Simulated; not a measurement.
SrAl2B2O7: Electrostatic potentials at the O nuclei

Cell: a COD entry whose atoms were relaxed with PBE, the cell held.

```
Sr Al B O
1.0
     2.45182    1.41556    7.97820
    -2.45182    1.41556    7.97820
     0.00000   -2.83112    7.97820
Sr Al B O
1 2 2 7
Direct
  0.00000 0.00000 0.00000
  0.57000 0.57000 0.57000
  0.43000 0.43000 0.43000
  0.73495 0.73495 0.73495
  0.26505 0.26505 0.26505
  0.50000 0.50000 0.50000
  0.32030 0.96465 0.51785
  0.51785 0.32030 0.96465
  0.96465 0.51785 0.32030
  0.48215 0.03535 0.67970
  0.03535 0.67970 0.48215
  0.67970 0.48215 0.03535
```

Sites (sets of like atoms) are named by element and the number of their first atom in this list.

Level of theory: DFT, PBE, plane waves and PAW, scalar-relativistic, 420 eV cutoff, Γ-centred 5×5×5 k-points, Fermi–Dirac smearing 0.02 eV.

The potential at a nucleus is that of all electrons and the other nuclei. A higher potential binds the core electrons more strongly, so differences between sites of one element are the initial-state part of core-level shifts.

Q: Rank the O sites by the potential at the nucleus, lowest first, and give each against the lowest.
A. atom 7: 1 B at 1.38 Å, 1 Al at 1.78 Å, angle 134°; also 2 Sr at 2.52–3.33 Å
B. atom 6: 2 Al at 1.68 Å, angle 180°

A: B (0.00 V), A (1.55 V).

The run behind this (12 atoms in its input) took 60 s of wall time on one thread of Arm Neoverse V1. Launch command: `dft run input.yaml --threads 1 --pin off --max-ram 2560MiB --backend cpu --events-out ev --progress --plain --runs-dir out`. The host was shared with other jobs. The program was a development build.
